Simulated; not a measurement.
**BaGaSi: enthalpy against pressure**

BaGaSi, P-6m2, a = 4.270 Å, c = 5.136 Å. The structure is a Materials Project entry; whether it is the stable form wasn't checked. The program: PBE, PAW, 420 eV, Γ-centred 12×12×8 mesh on 3 atoms, Gaussian smearing 0.10 eV; no spin polarisation. Cell and atoms are relaxed at each pressure, and no other structure is tried, so the rows at high pressure may lie past a change of phase. y is the enthalpy over the state at zero pressure; there V0 = 27.036 Å³/atom. The pressures are the targets, met within 0.04 GPa.

```tsv
P (GPa)	y (eV/atom)
-1.0	-0.1706
0.0	0.0000
1.0	0.1670
4.0	0.6498
12.0	1.8418
25.0	?
50.0	6.4874
```

Question: Fit y = c1 P + c2 P² + c3 P³ to the other rows, say what c1 and c2 mean, and predict the missing value.

Answer: Least squares on the rows shown. y = 0.16780 P − 0.0013308 P² + 1.1395×10⁻⁵ P³. Since dH/dP = V, c1 is V0: 0.16780 eV/GPa × 160.2 = 26.882 Å³ against 27.036; c2 = −V0/(2B0) gives B0 = 63 GPa, where a Birch–Murnaghan fit to the volumes of the same runs (not shown) gives 48 GPa: a cubic over this range folds the higher terms into c2. Above P = −c2/(3 c3) = 39 GPa the cubic's slope, the volume, would rise with pressure, so the form fails there. At P = 25.0 the fit asked for gives 3.5413 eV/atom. The run gave 3.5805 eV/atom, so the fit is 0.0392 eV/atom too low, 0.59 % of the span of the series, against an rms of 0.0008 eV/atom on the fitted rows. With a term in P⁴ added, a fit to the same known rows predicts 3.6403 eV/atom, which misses by about as much or more on the other side: the known rows don't fix the higher terms. Also, this row ran on the mesh 12×12×10, its neighbour on 12×12×8, which can shift it a little.

The mesh isn't the same in all rows (12×12×8, 12×12×10).

Run times: 7 of the runs behind this (inputs of 3 atoms) needed 34 s to 1.8 min of wall time each (median 64 s), on 1 to 2 threads of Intel Xeon 6975P-C (Granite Rapids), where recorded. Of these: PBE cell relaxation, 34 s on 2 threads. Some hosts were shared, and the program was a development build.
